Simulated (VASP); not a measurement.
## GeI2 under changes of volume

One of the cells (38.890 Å³/atom); the others are scaled copies at fixed shape and fractional positions:

```xyz
9
Lattice="4.2914 0.0000 0.0000 -2.1457 3.7164 0.0000 0.0000 0.0000 21.9460" Properties=species:S:1:pos:R:3 pbc="T T T"
I     2.1457    1.2388    9.0304
I     0.0000    2.4776   12.9156
I     2.1457    1.2388   20.1937
I     0.0000    2.4776    1.7523
I     0.0000    0.0000   16.4252
I     0.0000    0.0000    5.5208
Ge    2.1457    1.2388   14.6696
Ge    0.0000    2.4776    7.2764
Ge    0.0000    0.0000    0.0000
```

The cell comes from a database or a generator and needn't be the stable form of this composition.

```yaml
Program: VASP 6.6.1
Functional: PBE
Potentials_or_basis: VASP PAW PBE potentials, release 64 (I, Ge_d)
Cutoff: 520 eV
k_mesh: 7 × 7 × 2
Occupations: fermi-dirac, width 0.05 eV
Spin: no spin polarisation
```

| volume (Å³/atom) | energy over the lowest point (meV/atom) | pressure (GPa) | gap on the mesh (eV) | largest force (eV/Å) |
| --- | --- | --- | --- | --- |
| 35.839 | ? | ? | ? | ? |
| 36.602 | 13.55 | 1.9 | 1.97 | 0.271 |
| 37.365 | 6.12 | 1.2 | 1.98 | 0.160 |
| 38.890 | 0.00 | 0.1 | 2.01 | 0.057 |
| 39.652 | 0.74 | -0.4 | 2.02 | 0.145 |
| 40.415 | 3.69 | -0.8 | 2.03 | 0.227 |

Question: What does the run at 35.839 Å³/atom give?

Answer: Energy over the lowest point 24.32 meV/atom; pressure 2.6 GPa; gap on the mesh 1.95 eV; largest force 0.391 eV/Å.

Worked out: A Birch-Murnaghan fit of order 3 (a polynomial in V^(-2/3)) to the other rows has its minimum at 39.03 Å³/atom with B0 = V·E''(V) = 26 GPa and B' = 4.3 at fixed shape and positions, which overstates the stiffness. It gives 24.32 meV/atom at 35.839 Å³/atom, against the run's 24.32, and -dE/dV = 2.6 GPa, against 2.6. A straight line through the other rows of the gap, of slope 0.628 eV per unit of ln V, extrapolates to 1.96 eV, against the run's 1.95.

Energies are extrapolated to zero smearing.

Caveats: spin-orbit coupling is left out, which moves the levels of the heavy elements; an odd mesh through Γ misses points on the zone boundary, where band edges often lie; this functional lacks dispersion, which binds the layers, so the pressure and a relaxed spacing across them are unreliable.

Timing: 6 timed runs behind this (PBE equation of state; inputs of 9 atoms) took 2.2 to 2.4 min of wall time each (median 2.3 min), on one MPI rank of Intel Xeon 6975P-C (Granite Rapids). Launch command: `mpirun -np 1 vasp_std > vasp.out`. The hosts were shared with other jobs.
